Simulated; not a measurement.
# GaP (F-43m): zero-pressure volume and bulk modulus with LDA

What volume and stiffness does LDA give for GaP (F-43m)?

Method: DFT LDA, scalar-relativistic, plane waves, PAW.

**What was measured.**

From “Selective Growth of GaP Crystals on CMOS-Compatible Si Nanotip Wafers by Gas Source Molecular Beam Epitaxy”, 2024, pmc:10995952, for a bulk crystal of GaP: lattice constant a 5.4505 Å.

“Phosphorous dimerization in GaP at high pressure”, 2017, arxiv:1709.06667 reports, for a bulk crystal of GaP: bulk modulus 87.5 ± 0.6 GPa.

The runs below are set against these values where they give the same quantity.

## Step 1: The structure to begin with

The structure is cubic, space group F-43m (No. 216). The conventional cell has a = 5.451 Å, b = 5.451 Å, c = 5.451 Å, α = 90.00°, β = 90.00°, γ = 90.00°. Ga (site symmetry -43m) has 4 P at 2.36 Å in its first shell of neighbours. P (site symmetry -43m) is surrounded by 4 Ga at 2.36 Å.

Structure file:

```
CELL_PARAMETERS angstrom
0.00000 2.72525 2.72525
2.72525 0.00000 2.72525
2.72525 2.72525 0.00000
ATOMIC_POSITIONS crystal
Ga 0.00000 0.00000 0.00000
P 0.75000 0.75000 0.75000
```

An earlier run on this cell at PBE gave 2.51 GPa at 20.240 Å³/atom (8×8×8 mesh), gap on the mesh 1.64 eV.

## Step 2: At the given cell

Input file input.yaml:

```yaml
crystal:
  lattice:
    - [0.0, 2.7252500963, 2.7252500963]
    - [2.7252500963, 0.0, 2.7252500963]
    - [2.7252500963, 2.7252500963, 0.0]
  atoms:
    - { symbol: Ga, position: [0.0, 0.0, 0.0] }
    - { symbol: P, position: [0.75, 0.75, 0.75] }
basis:
  ecutwfc: 420
  ecutrho_ratio: 4
kpoints:
  mp_grid: { grid: [8, 8, 8] }
hamiltonian:
  xc: lda
scf:
  occupations: { method: gaussian, width: 0.05 }
output:
  forces: true
  stress: true
  eigenvalues: true
```

Launch:

```bash
$ dft run input.yaml --threads 4 --pin off --max-ram 8192MiB --backend cpu --events-out ev --progress --plain --runs-dir out
```

Standard output, cut to the lines that bear on the results:

```text
Warning: RAYON_NUM_THREADS=4 ignored (pool sized by the plan → 4); use --threads N
[...]
Pseudopotentials: kind: paw
Pseudopotential: Ga, paw, valence charge 13, recommended cutoff 420 eV (normal), Ga.paw
Pseudopotential: P, paw, valence charge 5, recommended cutoff 420 eV (normal), P.paw
Functional definition: SPW92
[...]
Crystal: 2 atoms, lattice volume = 40.481 Å³
Basis set: ecut = 420 eV, 749 PW (Γ)
Bands: 13, of which v1, the nominal top of the filled ones, is band 9 counted from 1 (8 counted from 0)
Symmetry: 24 space group operations
Space group: F-43m (ITA 216), of the structure as read, at distance tolerance 3.4e-5 Å
k-points: 29 of 512 (time reversal used)
[...]
SCF iter   1: F=—  HF=-4433.760304 eV  |F-HF|=—  |Δ(HF+E_count)|=         —  Δρ=6.34e-3  dr2=1.69e-2  ethr=1.77e-3  ⟨swp⟩=6.3  Hψ=2505  notcnv=0
[...]
SCF iter   6: F=-4433.754006 eV  HF=-4433.754006 eV  |F-HF|=6.94e-9  |Δ(HF+E_count)|=   1.49e-8  Δρ=4.11e-6  dr2=8.66e-9  ethr=5.56e-10  ⟨swp⟩=7.0  Hψ=1938  notcnv=0
[...]
SCF converged after 6 iterations
Free energy (F): -4433.754006 eV
[...]
E sigma→0 (E₀):  -4433.754006 eV
Fermi energy:    7.585782 eV
[...]
--- Forces (eV/Å), atoms counted from 1 ---
  atom   1  Ga    -0.00000000     0.00000000    -0.00000000
  atom   2  P      0.00000000    -0.00000000    -0.00000000
[...]
--- Stress (GPa, compression-positive) ---
       -2.749165       0.000000      -0.000000
        0.000000      -2.749165       0.000000
       -0.000000       0.000000      -2.749165
  P = ⅓ Tr σ = -2.7492 GPa (-27.492 kbar)
--- Band table (eV; the first three rows and the last of 29) ---
  k-point 0: bands = ["-7.8417", "-7.8417", "-7.8417", "-7.7434", "-7.7434", "-5.6784", "6.8411", "6.8411", "6.8411", "8.4498", "10.6273", "10.6273", "10.6273"]
[...]
```

Run time: 0.62 s. Hardware: 4 threads of Arm Neoverse V1, shared host; peak memory 0.3 GiB.

This gives: volume 20.240 Å³/atom, pressure -2.75 GPa, gap on the mesh 1.49 eV.

## Step 3: Stepping to 19.869 Å³/atom

input.yaml: that of step 2 with these lines changed.

```diff
@@ -2,5 +2,5 @@
   lattice:
-    - [0.0, 2.7252500963, 2.7252500963]
-    - [2.7252500963, 0.0, 2.7252500963]
-    - [2.7252500963, 2.7252500963, 0.0]
+    - [0.0, 2.7084980845, 2.7084980845]
+    - [2.7084980845, 0.0, 2.7084980845]
+    - [2.7084980845, 2.7084980845, 0.0]
   atoms:
```

Launch:

```bash
$ dft run input.yaml --threads 4 --pin off --max-ram 8192MiB --backend cpu --events-out ev --progress --plain --runs-dir out
```

Standard output, cut to the lines that bear on the results:

```text
Warning: RAYON_NUM_THREADS=4 ignored (pool sized by the plan → 4); use --threads N
[...]
[... 4 set-up lines as earlier in the session ...]
[...]
Crystal: 2 atoms, lattice volume = 39.739 Å³
Basis set: ecut = 420 eV, 749 PW (Γ)
Bands: 13, of which v1, the nominal top of the filled ones, is band 9 counted from 1 (8 counted from 0)
[... 2 set-up lines as earlier in the session ...]
k-points: 29 of 512 (time reversal used)
[...]
SCF iter   1: F=—  HF=-4433.769515 eV  |F-HF|=—  |Δ(HF+E_count)|=         —  Δρ=6.34e-3  dr2=1.62e-2  ethr=1.77e-3  ⟨swp⟩=6.1  Hψ=2504  notcnv=0
[...]
SCF iter   6: F=-4433.763336 eV  HF=-4433.763336 eV  |F-HF|=5.22e-9  |Δ(HF+E_count)|=   1.16e-8  Δρ=3.93e-6  dr2=7.76e-9  ethr=5.36e-10  ⟨swp⟩=3.9  Hψ=1999  notcnv=0
[...]
SCF converged after 6 iterations
Free energy (F): -4433.763336 eV
[...]
E sigma→0 (E₀):  -4433.763336 eV
Fermi energy:    7.806358 eV
[...]
--- Forces (eV/Å), atoms counted from 1 ---
  atom   1  Ga    -0.00000000     0.00000000     0.00000000
  atom   2  P      0.00000000     0.00000000     0.00000000
[...]
--- Stress (GPa, compression-positive) ---
       -1.250831       0.000000      -0.000000
       -0.000000      -1.250831       0.000000
       -0.000000       0.000000      -1.250831
  P = ⅓ Tr σ = -1.2508 GPa (-12.508 kbar)
--- Band table (eV; the first three rows and the last of 29) ---
  k-point 0: bands = ["-7.6394", "-7.6394", "-7.6394", "-7.5355", "-7.5355", "-5.5832", "7.0767", "7.0767", "7.0767", "8.8386", "10.8582", "10.8582", "10.8582"]
[...]
```

Run time: 0.62 s. Hardware: 4 threads of Arm Neoverse V1, shared host; peak memory 0.3 GiB.

Result: volume 19.869 Å³/atom, pressure -1.25 GPa, mesh gap 1.46 eV.

## Step 4: Stepping to 19.586 Å³/atom

input.yaml: that of step 3 with these lines changed.

```diff
@@ -2,5 +2,5 @@
   lattice:
-    - [0.0, 2.7084980845, 2.7084980845]
-    - [2.7084980845, 0.0, 2.7084980845]
-    - [2.7084980845, 2.7084980845, 0.0]
+    - [0.0, 2.6955788119, 2.6955788119]
+    - [2.6955788119, 0.0, 2.6955788119]
+    - [2.6955788119, 2.6955788119, 0.0]
   atoms:
```

Launch:

```bash
$ dft run input.yaml --threads 4 --pin off --max-ram 8192MiB --backend cpu --events-out ev --progress --plain --runs-dir out
```

Standard output, cut to the lines that bear on the results:

```text
Warning: RAYON_NUM_THREADS=4 ignored (pool sized by the plan → 4); use --threads N
[...]
[... 4 set-up lines as earlier in the session ...]
[...]
Crystal: 2 atoms, lattice volume = 39.173 Å³
Basis set: ecut = 420 eV, 749 PW (Γ)
Bands: 13, of which v1, the nominal top of the filled ones, is band 9 counted from 1 (8 counted from 0)
[... 2 set-up lines as earlier in the session ...]
k-points: 29 of 512 (time reversal used)
[...]
SCF iter   1: F=—  HF=-4433.771593 eV  |F-HF|=—  |Δ(HF+E_count)|=         —  Δρ=6.38e-3  dr2=1.57e-2  ethr=1.77e-3  ⟨swp⟩=6.1  Hψ=2510  notcnv=0
[...]
SCF iter   6: F=-4433.765546 eV  HF=-4433.765546 eV  |F-HF|=4.65e-9  |Δ(HF+E_count)|=   1.30e-8  Δρ=3.89e-6  dr2=5.80e-9  ethr=5.24e-10  ⟨swp⟩=4.5  Hψ=2005  notcnv=0
[...]
SCF converged after 6 iterations
Free energy (F): -4433.765546 eV
[...]
E sigma→0 (E₀):  -4433.765546 eV
Fermi energy:    7.977925 eV
[...]
--- Forces (eV/Å), atoms counted from 1 ---
  atom   1  Ga    -0.00000000     0.00000000    -0.00000000
  atom   2  P      0.00000000    -0.00000000    -0.00000000
[...]
--- Stress (GPa, compression-positive) ---
        0.002417      -0.000000       0.000000
       -0.000000       0.002417       0.000000
       -0.000000       0.000000       0.002417
  P = ⅓ Tr σ = 0.0024 GPa (0.024 kbar)
--- Band table (eV; the first three rows and the last of 29) ---
  k-point 0: bands = ["-7.4810", "-7.4810", "-7.4810", "-7.3725", "-7.3725", "-5.5083", "7.2627", "7.2627", "7.2627", "9.1443", "11.0396", "11.0396", "11.0396"]
[...]
```

Wall time 0.61 s (4 threads of Arm Neoverse V1, shared host); peak memory 0.3 GiB.

Result: volume 19.586 Å³/atom, pressure 0.00 GPa, mesh gap 1.43 eV.

## Step 5: Volume × 0.98 of the new zero

input.yaml: that of step 4 with these lines changed.

```diff
@@ -2,5 +2,5 @@
   lattice:
-    - [0.0, 2.6955788119, 2.6955788119]
-    - [2.6955788119, 0.0, 2.6955788119]
-    - [2.6955788119, 2.6955788119, 0.0]
+    - [0.0, 2.6774871338, 2.6774871338]
+    - [2.6774871338, 0.0, 2.6774871338]
+    - [2.6774871338, 2.6774871338, 0.0]
   atoms:
```

Launch:

```bash
$ dft run input.yaml --threads 4 --pin off --max-ram 8192MiB --backend cpu --events-out ev --progress --plain --runs-dir out
```

Standard output, cut to the lines that bear on the results:

```text
Warning: RAYON_NUM_THREADS=4 ignored (pool sized by the plan → 4); use --threads N
[...]
[... 4 set-up lines as earlier in the session ...]
[...]
Crystal: 2 atoms, lattice volume = 38.389 Å³
Basis set: ecut = 420 eV, 749 PW (Γ)
Bands: 13, of which v1, the nominal top of the filled ones, is band 9 counted from 1 (8 counted from 0)
[... 2 set-up lines as earlier in the session ...]
k-points: 29 of 512 (time reversal used)
[...]
SCF iter   1: F=—  HF=-4433.766849 eV  |F-HF|=—  |Δ(HF+E_count)|=         —  Δρ=6.41e-3  dr2=1.50e-2  ethr=1.77e-3  ⟨swp⟩=6.0  Hψ=2496  notcnv=0
[...]
SCF iter   6: F=-4433.760982 eV  HF=-4433.760982 eV  |F-HF|=3.78e-9  |Δ(HF+E_count)|=   1.27e-8  Δρ=3.89e-6  dr2=5.05e-9  ethr=5.22e-10  ⟨swp⟩=4.2  Hψ=1984  notcnv=0
[...]
SCF converged after 6 iterations
Free energy (F): -4433.760982 eV
[...]
E sigma→0 (E₀):  -4433.760982 eV
Fermi energy:    8.223431 eV
[...]
--- Forces (eV/Å), atoms counted from 1 ---
  atom   1  Ga    -0.00000000     0.00000000     0.00000000
  atom   2  P      0.00000000    -0.00000000     0.00000000
[...]
--- Stress (GPa, compression-positive) ---
        1.906998       0.000000      -0.000000
       -0.000000       1.906998       0.000000
        0.000000       0.000000       1.906998
  P = ⅓ Tr σ = 1.9070 GPa (19.070 kbar)
--- Band table (eV; the first three rows and the last of 29) ---
  k-point 0: bands = ["-7.2560", "-7.2560", "-7.2560", "-7.1407", "-7.1407", "-5.4012", "7.5296", "7.5296", "7.5296", "9.5810", "11.2988", "11.2988", "11.2988"]
[...]
```

It took 0.61 s on 4 threads of Arm Neoverse V1, shared host; peak memory 0.3 GiB.

This gives: volume 19.195 Å³/atom, pressure 1.91 GPa, gap on the mesh 1.39 eV.

## Step 6: Volume × 1.02 of the new zero

input.yaml: that of step 5 with these lines changed.

```diff
@@ -2,5 +2,5 @@
   lattice:
-    - [0.0, 2.6774871338, 2.6774871338]
-    - [2.6774871338, 0.0, 2.6774871338]
-    - [2.6774871338, 2.6774871338, 0.0]
+    - [0.0, 2.7134308475, 2.7134308475]
+    - [2.7134308475, 0.0, 2.7134308475]
+    - [2.7134308475, 2.7134308475, 0.0]
   atoms:
```

Launch:

```bash
$ dft run input.yaml --threads 4 --pin off --max-ram 8192MiB --backend cpu --events-out ev --progress --plain --runs-dir out
```

Standard output, cut to the lines that bear on the results:

```text
Warning: RAYON_NUM_THREADS=4 ignored (pool sized by the plan → 4); use --threads N
[...]
[... 4 set-up lines as earlier in the session ...]
[...]
Crystal: 2 atoms, lattice volume = 39.956 Å³
Basis set: ecut = 420 eV, 749 PW (Γ)
Bands: 13, of which v1, the nominal top of the filled ones, is band 9 counted from 1 (8 counted from 0)
[... 2 set-up lines as earlier in the session ...]
k-points: 29 of 512 (time reversal used)
[...]
SCF iter   1: F=—  HF=-4433.767348 eV  |F-HF|=—  |Δ(HF+E_count)|=         —  Δρ=6.41e-3  dr2=1.63e-2  ethr=1.77e-3  ⟨swp⟩=6.1  Hψ=2507  notcnv=0
[...]
SCF iter   6: F=-4433.761315 eV  HF=-4433.761315 eV  |F-HF|=8.28e-9  |Δ(HF+E_count)|=   2.52e-8  Δρ=4.84e-6  dr2=7.84e-9  ethr=5.56e-10  ⟨swp⟩=6.9  Hψ=1962  notcnv=0
[...]
SCF converged after 6 iterations
Free energy (F): -4433.761315 eV
[...]
E sigma→0 (E₀):  -4433.761315 eV
Fermi energy:    7.741212 eV
[...]
--- Forces (eV/Å), atoms counted from 1 ---
  atom   1  Ga    -0.00000000     0.00000000     0.00000000
  atom   2  P      0.00000000    -0.00000000     0.00000000
[...]
--- Stress (GPa, compression-positive) ---
       -1.706104      -0.000000       0.000000
        0.000000      -1.706104       0.000000
        0.000000       0.000000      -1.706104
  P = ⅓ Tr σ = -1.7061 GPa (-17.061 kbar)
--- Band table (eV; the first three rows and the last of 29) ---
  k-point 0: bands = ["-7.6992", "-7.6992", "-7.6992", "-7.5970", "-7.5970", "-5.6114", "7.0067", "7.0067", "7.0067", "8.7233", "10.7897", "10.7897", "10.7897"]
[...]
```

Wall time 0.6 s (4 threads of Arm Neoverse V1, shared host); peak memory 0.3 GiB.

Result: volume 19.978 Å³/atom, pressure -1.71 GPa, mesh gap 1.47 eV.

## Step 7: Volume × 0.96 of the new zero

input.yaml: that of step 6 with these lines changed.

```diff
@@ -2,5 +2,5 @@
   lattice:
-    - [0.0, 2.7134308475, 2.7134308475]
-    - [2.7134308475, 0.0, 2.7134308475]
-    - [2.7134308475, 2.7134308475, 0.0]
+    - [0.0, 2.6591476053, 2.6591476053]
+    - [2.6591476053, 0.0, 2.6591476053]
+    - [2.6591476053, 2.6591476053, 0.0]
   atoms:
```

Launch:

```bash
$ dft run input.yaml --threads 4 --pin off --max-ram 8192MiB --backend cpu --events-out ev --progress --plain --runs-dir out
```

Standard output, cut to the lines that bear on the results:

```text
Warning: RAYON_NUM_THREADS=4 ignored (pool sized by the plan → 4); use --threads N
[...]
[... 4 set-up lines as earlier in the session ...]
[...]
Crystal: 2 atoms, lattice volume = 37.606 Å³
Basis set: ecut = 420 eV, 725 PW (Γ)
Bands: 13, of which v1, the nominal top of the filled ones, is band 9 counted from 1 (8 counted from 0)
[... 2 set-up lines as earlier in the session ...]
k-points: 29 of 512 (time reversal used)
[...]
SCF iter   1: F=—  HF=-4433.751760 eV  |F-HF|=—  |Δ(HF+E_count)|=         —  Δρ=6.66e-3  dr2=1.41e-2  ethr=1.77e-3  ⟨swp⟩=5.9  Hψ=2487  notcnv=0
[...]
SCF iter   6: F=-4433.746540 eV  HF=-4433.746540 eV  |F-HF|=3.55e-9  |Δ(HF+E_count)|=   3.56e-8  Δρ=4.14e-6  dr2=3.52e-9  ethr=5.56e-10  ⟨swp⟩=7.0  Hψ=1906  notcnv=0
[...]
SCF converged after 6 iterations
Free energy (F): -4433.746540 eV
[...]
E sigma→0 (E₀):  -4433.746540 eV
Fermi energy:    8.479272 eV
[...]
--- Forces (eV/Å), atoms counted from 1 ---
  atom   1  Ga    -0.00000000     0.00000000    -0.00000000
  atom   2  P      0.00000000    -0.00000000    -0.00000000
[...]
--- Stress (GPa, compression-positive) ---
        4.031072      -0.000000       0.000000
       -0.000000       4.031072       0.000000
       -0.000000       0.000000       4.031072
  P = ⅓ Tr σ = 4.0311 GPa (40.311 kbar)
--- Band table (eV; the first three rows and the last of 29) ---
  k-point 0: bands = ["-7.0239", "-7.0239", "-7.0239", "-6.9013", "-6.9013", "-5.2898", "7.8081", "7.8081", "7.8081", "10.0343", "11.5679", "11.5679", "11.5679"]
[...]
```

It took 0.59 s on 4 threads of Arm Neoverse V1, shared host; peak memory 0.3 GiB.

In short: volume 18.803 Å³/atom, pressure 4.03 GPa, mesh gap 1.34 eV.

## Step 8: Volume × 1.04 of the new zero

input.yaml: that of step 7 with these lines changed.

```diff
@@ -2,5 +2,5 @@
   lattice:
-    - [0.0, 2.6591476053, 2.6591476053]
-    - [2.6591476053, 0.0, 2.6591476053]
-    - [2.6591476053, 2.6591476053, 0.0]
+    - [0.0, 2.731051022, 2.731051022]
+    - [2.731051022, 0.0, 2.731051022]
+    - [2.731051022, 2.731051022, 0.0]
   atoms:
```

Launch:

```bash
$ dft run input.yaml --threads 4 --pin off --max-ram 8192MiB --backend cpu --events-out ev --progress --plain --runs-dir out
```

Standard output, cut to the lines that bear on the results:

```text
Warning: RAYON_NUM_THREADS=4 ignored (pool sized by the plan → 4); use --threads N
[...]
[... 4 set-up lines as earlier in the session ...]
[...]
Crystal: 2 atoms, lattice volume = 40.740 Å³
Basis set: ecut = 420 eV, 821 PW (Γ)
Bands: 13, of which v1, the nominal top of the filled ones, is band 9 counted from 1 (8 counted from 0)
[... 2 set-up lines as earlier in the session ...]
k-points: 29 of 512 (time reversal used)
[...]
SCF iter   1: F=—  HF=-4433.755531 eV  |F-HF|=—  |Δ(HF+E_count)|=         —  Δρ=6.35e-3  dr2=1.71e-2  ethr=1.77e-3  ⟨swp⟩=6.3  Hψ=2501  notcnv=0
[...]
SCF iter   6: F=-4433.749164 eV  HF=-4433.749164 eV  |F-HF|=6.82e-9  |Δ(HF+E_count)|=   1.39e-8  Δρ=4.07e-6  dr2=8.15e-9  ethr=5.56e-10  ⟨swp⟩=7.0  Hψ=1940  notcnv=0
[...]
SCF converged after 6 iterations
Free energy (F): -4433.749164 eV
[...]
E sigma→0 (E₀):  -4433.749164 eV
Fermi energy:    7.500576 eV
[...]
--- Forces (eV/Å), atoms counted from 1 ---
  atom   1  Ga    -0.00000000    -0.00000000    -0.00000000
  atom   2  P      0.00000000    -0.00000000     0.00000000
[...]
--- Stress (GPa, compression-positive) ---
       -3.236740      -0.000000      -0.000000
        0.000000      -3.236740       0.000000
       -0.000000       0.000000      -3.236740
  P = ⅓ Tr σ = -3.2367 GPa (-32.367 kbar)
--- Band table (eV; the first three rows and the last of 29) ---
  k-point 0: bands = ["-7.9110", "-7.9110", "-7.9110", "-7.8147", "-7.8147", "-5.7109", "6.7606", "6.7606", "6.7606", "8.3169", "10.5485", "10.5485", "10.5485"]
[...]
```

Wall time 0.61 s (4 threads of Arm Neoverse V1, shared host); peak memory 0.3 GiB.

Result: volume 20.370 Å³/atom, pressure -3.24 GPa, gap on the mesh 1.48 eV.

## Step 9: Energy and pressure against volume

Energies have the smearing extrapolated to zero and count from the lowest point.

```
volume (Å³/atom)  energy (meV/atom)  pressure (GPa)
          18.803               9.50            4.03
          19.195               2.28            1.91
          19.586               0.00            0.00
          19.978               2.12           -1.71
          20.370               8.19           -3.24
```

volume (Å³/atom), energy (meV/atom) and a bar:
```
    18.80        9.5 ##############################
    19.19        2.3 #######
    19.59        0.0 
    19.98        2.1 #######
    20.37        8.2 ##########################
```

## Step 10: What came out

| quantity | value |
| --- | --- |
| V0 | 19.587 Å³/atom |
| B0 | 90 GPa |
| gap on the mesh | 1.43 eV |
| time in all | 4.3 s |

**Reading.** LDA puts the minimum at 19.59 Å³/atom, -3.2 % from the cell given, which stood at 2.5 GPa under PBE, with a bulk modulus of 90 GPa. A measured lattice constant a of GaP is 5.4505 Å (quoted in “Selective Growth of GaP Crystals on CMOS-Compatible Si Nanotip Wafers by Gas Source Molecular Beam Epitaxy”, 2024, pmc:10995952); the calculated 5.391 Å misses it by -1.1 %. The calculation is for 0 K without zero-point motion. Measured bulk modulus of GaP: 87.5 GPa (“Phosphorous dimerization in GaP at high pressure”, 2017, arxiv:1709.06667). This calculation gives 90 GPa (+3.0 %). The PAW datasets were made for PBE.
